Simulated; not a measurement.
**Bands of AgI**

```
Ag I
1.0
     0.00000    3.08450    3.08450
     3.08450    0.00000    3.08450
     3.08450    3.08450    0.00000
Ag I
1 1
Direct
  0.00000 0.00000 0.00000
  0.50000 0.50000 0.50000
```

Atom numbers follow the list: Ag1, I2.

Structure from Materials Project entry mp-22919 (possibly hypothetical), not relaxed further.

Spin–orbit coupling is left out, though it moves levels of the heavy atoms by tenths of an eV or more.

The calculation used DFT, LDA, all-electron LAPW, scalar-relativistic.

Sampling and basis: a Γ-centred 9×9×9 k mesh, Fermi–Dirac smearing of 0.03 eV, basis error target 0.25 meV/atom, no spin polarisation.

Points in fractions of the reciprocal vectors of this cell: Γ (0, 0, 0), X (0.5, 0, 0.5), U (0.625, 0.25, 0.625), K (0.375, 0.375, 0.75), L (0.5, 0.5, 0.5), W (0.5, 0.25, 0.75). The path joins them by straight lines in the order Γ–X–U–K–Γ–L–W–X; legs that retrace an earlier one aren't tabulated. Energies are in eV from the top of the valence band.

(1) Metal or insulator at this level of theory?

(2) Tabulate bands 18 to 25, counted from the lowest band of the run, along the path.

Answers

(1) An insulator or semiconductor: gap 0.52 eV, indirect from L (0.5, 0.5, 0.5) to X (0.5, 0, 0.5).

(2) 
| k (1/Å) | point | band 18 | band 19 | band 20 | band 21 | band 22 | band 23 | band 24 | band 25 |
| --- | --- | --- | --- | --- | --- | --- | --- | --- | --- |
| 0.00 | Γ | -3.10 | -3.10 | -1.28 | -1.28 | -1.28 | 0.71 | 8.19 | 8.19 |
| 0.25 |  | -3.13 | -3.13 | -1.62 | -1.35 | -1.35 | 1.95 | 6.80 | 7.20 |
| 0.51 |  | -3.12 | -3.09 | -1.84 | -1.62 | -1.62 | 2.64 | 5.79 | 6.28 |
| 0.76 |  | -2.99 | -2.99 | -2.20 | -2.04 | -2.04 | 1.13 | 5.76 | 7.85 |
| 1.02 | X | -2.82 | -2.82 | -2.67 | -2.34 | -2.34 | 0.52 | 5.58 | 8.99 |
| 1.11 |  | -2.83 | -2.81 | -2.75 | -2.34 | -2.21 | 0.65 | 5.62 | 8.89 |
| 1.20 |  | -2.88 | -2.83 | -2.76 | -2.35 | -1.93 | 1.00 | 5.74 | 8.62 |
| 1.29 |  | -2.95 | -2.84 | -2.68 | -2.36 | -1.60 | 1.45 | 5.88 | 8.24 |
| 1.38 | U | -2.95 | -2.86 | -2.57 | -2.37 | -1.25 | 1.94 | 5.96 | 7.73 |
| 1.53 |  | -2.92 | -2.86 | -2.56 | -2.25 | -1.30 | 2.50 | 5.80 | 7.03 |
| 1.69 |  | -2.89 | -2.86 | -2.58 | -2.10 | -1.46 | 3.03 | 5.33 | 7.04 |
| 1.85 |  | -2.92 | -2.86 | -2.56 | -2.25 | -1.30 | 2.50 | 5.80 | 7.03 |
| 2.00 | K | -2.95 | -2.86 | -2.57 | -2.37 | -1.25 | 1.94 | 5.96 | 7.73 |
| 2.27 |  | -2.93 | -2.91 | -2.38 | -2.12 | -0.30 | 3.39 | 5.18 | 6.22 |
| 2.54 |  | -3.01 | -2.96 | -2.35 | -1.65 | -0.12 | 3.69 | 5.02 | 6.07 |
| 2.81 |  | -3.08 | -3.06 | -2.02 | -1.36 | -0.79 | 1.96 | 6.97 | 6.99 |
| 3.08 | Γ | -3.10 | -3.10 | -1.28 | -1.28 | -1.28 | 0.71 | 8.19 | 8.19 |
| 3.30 |  | -3.08 | -3.08 | -2.00 | -1.05 | -1.05 | 1.61 | 7.01 | 7.74 |
| 3.52 |  | -3.01 | -3.01 | -2.54 | -0.59 | -0.59 | 2.82 | 5.93 | 6.54 |
| 3.74 |  | -2.94 | -2.94 | -2.59 | -0.17 | -0.17 | 3.27 | 5.60 | 5.63 |
| 3.96 | L | -2.90 | -2.90 | -2.58 | 0.00 | 0.00 | 3.25 | 5.29 | 5.29 |
| 4.14 |  | -2.91 | -2.90 | -2.59 | -0.48 | -0.19 | 3.74 | 4.22 | 5.63 |
| 4.32 |  | -2.93 | -2.89 | -2.60 | -1.34 | -0.73 | 3.42 | 4.57 | 6.56 |
| 4.50 |  | -2.89 | -2.86 | -2.58 | -2.10 | -1.46 | 3.03 | 5.33 | 7.04 |
| 4.68 | W | -2.82 | -2.76 | -2.50 | -2.50 | -1.93 | 2.92 | 5.81 | 6.91 |
| 4.81 |  | -2.82 | -2.76 | -2.61 | -2.41 | -1.95 | 2.40 | 6.34 | 6.45 |
| 4.94 |  | -2.82 | -2.76 | -2.72 | -2.36 | -2.02 | 1.50 | 5.92 | 7.72 |
| 5.07 |  | -2.82 | -2.80 | -2.74 | -2.34 | -2.18 | 0.79 | 5.67 | 8.79 |
| 5.19 | X | -2.82 | -2.82 | -2.67 | -2.34 | -2.34 | 0.52 | 5.58 | 8.99 |

Run time: the run behind this (2 atoms in its input) took 17 s on one thread (processor not recorded). The program was a development build.
